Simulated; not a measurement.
**MoS2 (P6_3/mmc), a vibration from a frozen displacement**

Computed with DFT PBE, scalar-relativistic, plane waves, PAW. Settings: plane waves to 420 eV, k-mesh 12×12×2 (Γ-centred), Gaussian smearing 0.05 eV. No spin polarisation. Energies are free energies at this smearing, counted from the undisturbed cell; pressure is positive in compression.

Zero of the scan (relaxed at this level):

```yaml
crystal:
  lattice:
    - [3.18558, 0.00000, 0.00000]
    - [-1.59279, 2.75880, 0.00000]
    - [0.00000, 0.00000, 14.51045]
  atoms:
    - { symbol: Mo, position: [0.33333, 0.66667, 0.25000] }
    - { symbol: Mo, position: [0.66667, 0.33333, 0.75000] }
    - { symbol: S, position: [0.33333, 0.66667, 0.64232] }
    - { symbol: S, position: [0.66667, 0.33333, 0.14232] }
    - { symbol: S, position: [0.33333, 0.66667, 0.85768] }
    - { symbol: S, position: [0.66667, 0.33333, 0.35768] }
```

The cell holds layers and no dispersion correction was added, so their binding is poorly described.

Atom 1 (Mo) is moved by x along the Cartesian unit vector (-0.500, -0.866, 0.000); the cell and all other atoms stay fixed. The cell's volume is 127.52 Å³; the moved atoms weigh 95.950 u together and the others 224.190 u.

| x (Å) | ΔE (meV/cell) | total force on the moved atoms along the move (eV/Å) | pressure (GPa) |
| --- | --- | --- | --- |
| -0.1000 | 97.86 | 1.9494 | 0.2519 |
| -0.0500 | 24.54 | 0.9805 | 0.0487 |
| 0.0000 | 0.00 | 0.0000 | -0.0192 |
| 0.0250 | 6.14 | -0.4910 | -0.0023 |
| 0.0750 | 55.14 | -1.4672 | 0.1335 |

Task: What frequency belongs to this motion?

Result: The force constant is k = −dF/dx = 19.630 eV/Å², from the parabola through x = -0.0500, 0 and 0.0250. In every cell the moved atoms swing against the rest, so the mass is μ = m₁m₂/(m₁ + m₂) = 67.193 u, and ν̃ = 521.5 cm⁻¹ × √(|k|/μ) = 282 cm⁻¹. The pattern needn't be a normal mode: ν̃² is then a weighted mean of the squared nonzero frequencies at the zone centre of this cell, taken without macroscopic field, so it lies between the lowest and the highest of them.

Task: How far does the harmonic law reach?

Result: At x = -0.100 Å, kx²/2 = 98.15 meV against the computed 97.86 meV (-0.3 %): the well is still close to harmonic there.

Cost: 5 runs of about 5.9 core-minutes in all, on Intel Xeon Processor @ 2.50GHz (Skylake/Cascade Lake) (shared hosts).

The 282 cm⁻¹ belongs to no single phonon of MoS2. Moving one Mo atom in the plane mixes the stiff intralayer modes, in which Mo swings against its own sulfur, with the very soft shear of one layer against the other. The restoring force comes mainly from the covalent Mo d–S p bonds within the layer, while the shear adds inertia but hardly any stiffness. The value therefore falls well below the true in-plane Mo–S stretching modes. Its closeness to the known Raman-active E1g mode is accidental, since Mo stands still in that mode.

The nearly harmonic well also owes something to the direction chosen. The move runs along a lattice row, perpendicular to a mirror plane through the Mo site, so cubic and all other odd terms in the energy vanish by symmetry. What remains is a slight softening at larger amplitude on both sides. A displacement within that mirror plane, towards or away from sulfur, may have a cubic term, which this scan cannot reveal.
